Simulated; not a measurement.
A 9-atom cell of SiO2 (P3_221) from a materials database, relaxed with r2SCAN in a PAW code: the symmetry is P3_221 (No. 154, trigonal); a = 4.919 Å, c = 5.415 Å in the conventional setting, 12.61 Å³ an atom. Around Si lie 4 O at 1.61–1.62 Å; around O lie 2 Si at 1.61–1.62 Å. It was then strained (epitaxial in the xy plane), atoms relaxed again within the symmetry left. Unstrained, HSE06 gives 7.785 eV (K → Γ, 6×6×4 mesh), and the band edges keep their places in every row. The normal direction was relaxed to zero stress. Stress is positive in compression. Calculated for a static, non-magnetic cell.

Axes as in this cell:
```
Si O
1.0
     4.91932    0.00000    0.00000
    -2.45966    4.26026    0.00000
     0.00000    0.00000    5.41528
Si O
3 6
Direct
  0.00000 0.46884 0.33333
  0.53116 0.53116 0.00000
  0.46884 0.00000 0.66667
  0.14389 0.73078 0.54891
  0.58689 0.85611 0.88224
  0.26922 0.41311 0.21557
  0.41311 0.26922 0.78443
  0.85611 0.58689 0.11776
  0.73078 0.14389 0.45109
```

```csv
strain (%),ε,"ΔE_g, HSE06 (eV)","Δσ_xx, r2SCAN (GPa)"
-3.0,-0.0300,+0.191,+3.16
-2.0,-0.0200,+0.128,+2.01
-1.0,-0.0100,+0.064,+0.96
+1.0,+0.0100,-0.066,-0.89
+3.0,+0.0300,-0.197,-2.43
```

**Fit ΔE_g = a x + b x² to these rows by least squares, with x = ε.** The normal equations take Σx² = 2.400e-03, Σx³ = -8.000e-06, Σx⁴ = 1.800e-06, ΣxΔE = -1.550e-02 and Σx²ΔE = 4.560e-05, and give a = -6.47 eV, b = -3.4 eV; the largest residual is 0.001 eV.

**Fit the change of σ_xx in the same way.** Δσ_xx = -93.0 x + (402) x² GPa. The slope, 93 GPa, is the biaxial modulus of the film.

**Predict the withheld row at +2.0 % (x = +0.0200).** ΔE_g ≈ -6.47 × (+0.0200) + (-3.4) × (+0.0200)² = -0.131 eV, and Δσ_xx ≈ -1.70 GPa. The runs give -0.131 eV and -1.70 GPa, off by 0.000 eV and 0.00 GPa.

Wall-clock times with 9 atoms in the input: r2SCAN single point (7 runs), 10 to 13 s each on 2 threads; HSE06 single point (7 runs), 49 to 63 s each on one NVIDIA H100 GPU, with 2 threads. They ran on 2 threads of AMD EPYC 7R13 (Zen 3), plus one NVIDIA H100 GPU for 7 of the runs. This isn't a like-for-like benchmark. The hosts were shared with other jobs. The program was a development build.
